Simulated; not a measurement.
The system is YN.

```xyz
2
Lattice="0.0000 2.4385 2.4385 2.4385 0.0000 2.4385 2.4385 2.4385 0.0000" Properties=species:S:1:pos:R:3 pbc="T T T"
Y     0.0000    0.0000    0.0000
N     2.4385    2.4385    2.4385
```

- Program: an electronic-structure code
- Task: relaxation of cell and atoms
- Functional: RPBE
- Dispersion: D3(BJ)
- Potentials or basis: built-in PAW
- Cutoff: 420 eV (not typed: the program's choice for these potentials)
- k mesh: 9 × 9 × 9
- Occupations: fermi-dirac, width 0.05 eV
- Spin: no spin polarisation

At the start: volume 14.50 Å³/atom.

Task: Where does the relaxation end?

Result: It ends after 8 steps and the volume is 12.90 Å³/atom (-11.0 %); space group Fm-3m (No. 225, to 0.05 Å).

The path:
```csv
step,energy change (eV),largest force (eV/Å),volume (Å³)
1,0.0000,0.0000,29.00
2,-0.2131,0.0000,24.96
3,-0.2323,0.0000,25.99
4,-0.2333,0.0000,25.83
5,-0.2333,0.0000,25.83
6,-0.2305,0.0000,25.83
7,-0.2305,0.0000,25.80
8,-0.2304,0.0000,25.80
```

Final structure:
```yaml
crystal:
  lattice:
    - [0.00000, 2.34539, 2.34539]
    - [2.34539, 0.00000, 2.34539]
    - [2.34539, 2.34539, 0.00000]
  atoms:
    - { symbol: Y, position: [0.00000, 0.00000, 0.00000] }
    - { symbol: N, position: [0.50000, 0.50000, 0.50000] }
```

Caveat: the plane-wave basis is chosen anew once the cell has moved, so the energies of steps on either side of that aren't comparable; the volume moved by -11 % from the deposited cell, more than functionals usually miss; the PAW data sets come from PBE, with cores solved anew for the run's functional, which leaves a small shift of forces and pressure.

The RPBE+D3(BJ) cell relaxation behind this (2 atoms in its input) took 3.5 s (wall time) on 2 threads of Arm Neoverse V2, with a peak memory of 0.29 GiB. The command was `dft run input.yaml --threads 2 --pin off --max-ram 5632MiB --backend cpu --events-out ev --progress --plain --runs-dir out`. The host was shared, and the program was a development build.
